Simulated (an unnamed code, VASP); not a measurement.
## ZnH3O: VASP beside the unnamed code

```
CELL_PARAMETERS angstrom
14.80000 0.00000 0.00000
0.00000 14.30000 0.00000
0.00000 0.00000 5.11973
ATOMIC_POSITIONS crystal
Zn 0.50000 0.49264 0.54883
Zn 0.37595 0.41841 0.94061
Zn 0.62405 0.41841 0.94061
Zn 0.50000 0.64084 0.94056
O 0.38419 0.42362 0.39756
O 0.61581 0.42362 0.39756
O 0.50000 0.63092 0.39744
O 0.50000 0.49250 0.91817
H 0.39860 0.31425 0.85513
H 0.30021 0.49053 0.85247
H 0.60140 0.31425 0.85513
H 0.69979 0.49053 0.85247
H 0.40161 0.67251 0.85383
H 0.59839 0.67251 0.85383
H 0.38666 0.36310 0.49493
H 0.33505 0.45590 0.49697
H 0.61334 0.36310 0.49493
H 0.66495 0.45590 0.49697
H 0.44826 0.65891 0.49577
H 0.55174 0.65891 0.49577
```

Alike in both runs: functional PBE; k mesh 1 × 1 × 6; occupations gaussian, width 0.05 eV; no spin polarisation.

The unnamed code relaxed the structure, and its values are those at the end. VASP's run is a single point on that final structure, the one shown.

|  | VASP | unnamed code |
| --- | --- | --- |
| version | VASP 6.6.1 | unnamed code |
| potentials or method | VASP PAW PBE potentials, release 64 (Zn, O, H) | scalar-relativistic, plane waves, PAW |
| plane-wave cutoff (eV) | 520 | 420 |
| valence electrons in the cell | 84 | 84 |

VASP gave:

* gap on the k mesh at the Fermi level (eV): 2.70
* least direct gap on the mesh (eV): 2.81
* rms of the force components (eV/Å): 0.042

Problem. What did the unnamed code give for the same quantities?

Solution. gap on the k mesh at the Fermi level (eV): 2.70; least direct gap on the mesh (eV): 2.81; rms of the force components (eV/Å): 0.006.

With one functional, cell and mesh, what is left measures potentials, basis and numerics. The unnamed code warned: «xc_potential_rough_in_thin_density».

PBE gaps usually lie below the measured ones, often by a third to a half.
